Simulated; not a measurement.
# LuAlO₃, one structure, two calculations

Cell: a computed structure from the Materials Project (it need not be an observed phase), atoms as given.

```cif
data_LuAlO3
_symmetry_space_group_name_H-M 'Pnma'
_symmetry_Int_Tables_number 62
_cell_length_a 5.3618
_cell_length_b 7.3604
_cell_length_c 5.1200
_cell_angle_alpha 90.000
_cell_angle_beta 90.000
_cell_angle_gamma 90.000
loop_
_atom_site_label
_atom_site_type_symbol
_atom_site_symmetry_multiplicity
_atom_site_Wyckoff_symbol
_atom_site_fract_x
_atom_site_fract_y
_atom_site_fract_z
Lu Lu 4 c 0.9364 0.7500 0.0171
Al Al 4 b 0.5000 0.0000 0.0000
O9 O 4 c 0.4672 0.2500 0.1021
O10 O 8 d 0.2004 0.5529 0.1988
```

One atom of each set is listed.

First run. Method: Kohn–Sham DFT, PBE, plane waves and PAW, scalar-relativistic, 420 eV cutoff, Γ-centred 4×3×5 k-points, Fermi–Dirac smearing 0.02 eV.

```
site  V_zz (10²¹ V/m²)     η
  Lu            -16.96  0.26
  Al              0.44  0.80
  O9              3.22  0.52
 O10              2.98  0.92
```

Second run. The same atoms and settings, except that the functional is r2SCAN and the cutoff is 500 eV.

Task: Given the first result, estimate the second.

Result: 

```tsv
site	V_zz	η	change of V_zz
Lu	-17.22	0.27	-0.26
Al	0.43	0.70	-0.01
O9	3.22	0.47	0.00
O10	3.00	0.92	+0.02
```

The largest change of V_zz is on Lu, from -16.96 to -17.22. In per cent, |V_zz| changes by +2 on Lu, 0 to +1 on O (all sites that start above 0.5).

Without spin–orbit coupling the gradients at and beside Lu can be off by some per cent, at some sites by more.
For the second run: With these PAW files V_zz is typically within 2 to 3 % of all-electron values, but misses above 10 % occur on Al.

Run times: of two timed runs behind this (inputs of 20 atoms), the shorter took 52 s of wall time and the longer 71 s, on one thread of Intel Xeon Platinum 8259CL (Skylake/Cascade Lake). Launch command: `dft run input.yaml --threads 1 --pin off --max-ram 2560MiB --backend cpu --events-out ev --progress --plain --runs-dir out`. The hosts were shared with other jobs. The program was a development build.
